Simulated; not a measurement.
# Na2MoO4 — field gradients at the nuclei

The cell is a COD entry, its atoms then relaxed with PBE in this cell.

Space group Fd-3m:1 (No. 227); a = 9.1089 Å.

| site | Wyckoff | site symmetry | x | y | z |
| --- | --- | --- | --- | --- | --- |
| Na | 16c | .-3m | 0.6250 | 0.6250 | 0.1250 |
| Mo | 8b | -43m | 0.0000 | 0.0000 | 0.5000 |
| O | 32e | .3m | 0.8871 | 0.8871 | 0.3871 |

One atom of each set is listed; the run and its k-mesh use a cell of 14 atoms with edges of 6.44, 6.44, 6.44 Å.

Method: Kohn–Sham DFT, PBE, plane waves and PAW, scalar-relativistic, 420 eV cutoff, Γ-centred 4×4×4 k-points, Fermi–Dirac smearing 0.02 eV.

V_zz is the principal component of the electric field gradient with the largest magnitude, η = (V_xx − V_yy)/V_zz and C_Q = eQV_zz/h. ν_Q = 3|C_Q|/[2I(2I − 1)].

²³Na: I = 3/2, Q = 104.0 mb; Mo-97: I = 5/2, Q = 255.0 mb; ¹⁷O: I = 5/2, Q = -25.58 mb. Nuclear quadrupole moments: year-2017 set (Pyykkö).

**Question.** Give the quadrupolar parameters of the distinct sites.

**Answer.** 

```
site  atoms                          first shell  C_Q (MHz)     η  ν_Q (MHz)
  Na      4                        6 O at 2.39 Å       2.51  0.00       1.25
  Mo      2                        4 O at 1.78 Å          0     –          0
   O      8  1 Mo at 1.78 Å; also 3 Na at 2.39 Å      -1.50  0.00      0.226
```

An axis of threefold or higher order runs through Na and O, so V_zz lies along it and η is zero. Mo sits on a cubic site, where every gradient vanishes.

Without spin–orbit coupling (the program notes it for Mo) the gradients can shift by some per cent, and by up to a factor of two, as the program warns.

Time and hardware: the run behind this (14 atoms in its input) took 18 s on one thread of Arm Neoverse V2. The command was `dft run input.yaml --threads 1 --pin off --max-ram 2560MiB --backend cpu --events-out ev --progress --plain --runs-dir out`. The host was shared, and the program was a development build.
